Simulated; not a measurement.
GeS:

```
Ge S
1.0
     1.93412   -5.52900    0.00000
     1.93412    5.52900    0.00000
     0.00000    0.00000    3.86175
Ge S
2 2
Direct
  0.13830 0.86170 0.25000
  0.86170 0.13830 0.75000
  0.35090 0.64910 0.25000
  0.64910 0.35090 0.75000
```

Measurements of this composition are mostly on another form, of space group No. 62.

Base run:

- Program: an electronic-structure code
- Functional: LDA
- Potentials or basis: all-electron LAPW, scalar-relativistic
- Cutoff: 250 eV (chosen from the basis error)
- Basis error allowed: 0.002 eV/atom
- k mesh: 7 × 7 × 7
- Occupations: fermi-dirac, width 0.05 eV
- Spin: no spin polarisation

Its results: band gap on the k mesh 0.72 eV, indirect (least direct gap 1.29 eV); pressure -3.4 GPa; largest force 0.090 eV/Å.

Problem. The run is repeated on the same cell with these changes: functional from LDA to PBEsol. What comes out?

Solution. Band gap on the k mesh 0.72 eV, indirect (least direct gap 1.32 eV); pressure -1.8 GPa; largest force 0.168 eV/Å.

PBEsol binds less tightly than LDA, so the same cell stands under more pressure.

Caveats: the mesh misses the band edges, which the band path finds closer together.

Wall-clock times with 4 atoms in the input: LDA band structure, 57 s; PBEsol band structure, 63 s. They ran on 2 threads of Intel Xeon at 2.5 GHz (Skylake/Cascade Lake). This isn't a like-for-like benchmark. The hosts were shared, so the times are rough. The program was a development build.
